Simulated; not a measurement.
Y3Mg under changes of volume

One of the cells (30.085 Å³/atom); the others are scaled copies at fixed shape and fractional positions:

```xyz
4
Lattice="0.0000 3.9185 3.9185 3.9185 0.0000 3.9185 3.9185 3.9185 0.0000" Properties=species:S:1:pos:R:3 pbc="T T T"
Y     5.8778    5.8778    5.8778
Y     1.9593    1.9593    1.9593
Y     3.9185    3.9185    3.9185
Mg    0.0000    0.0000    0.0000
```

The cell comes from a database or a generator and needn't be the stable form of this composition.

| Quantity | Value |
| --- | --- |
| Program | unnamed code |
| Functional | PBE |
| Potentials or basis | built-in PAW |
| Cutoff | 420 eV (not typed: the program's choice for these potentials) |
| k mesh | 6 × 6 × 6 |
| Occupations | fermi-dirac, width 0.05 eV |
| Spin | no spin polarisation |

```tsv
volume (Å³/atom)	energy over the lowest point (meV/atom)	pressure (GPa)
28.280	?	?
28.881	5.26	1.6
29.483	1.02	0.7
30.085	0.00	-0.1
30.686	1.93	-0.9
31.288	6.55	-1.5
31.890	13.65	-2.2
```

Question: What does the run at 28.280 Å³/atom give?

Answer: Energy over the lowest point 13.03 meV/atom; pressure 2.6 GPa.

Worked out: A Birch-Murnaghan fit of order 3 (a polynomial in V^(-2/3)) to the other rows has its minimum at 29.98 Å³/atom with B0 = V·E''(V) = 40 GPa and B' = 3.4. It gives 13.01 meV/atom at 28.280 Å³/atom, against the run's 13.03, and -dE/dV = 2.6 GPa, against 2.6.

Energies are extrapolated to zero smearing.

Run times: 7 timed runs behind this (PBE single point; inputs of 4 atoms) took 1.3 to 1.9 s of wall time each (median 1.4 s), on 2 threads of Arm Neoverse V1. Launch command: `dft run input.yaml --threads 2 --pin off --max-ram 5120MiB --backend cpu --events-out ev --progress --plain --runs-dir out`. The hosts were shared with other jobs. The program was a development build.
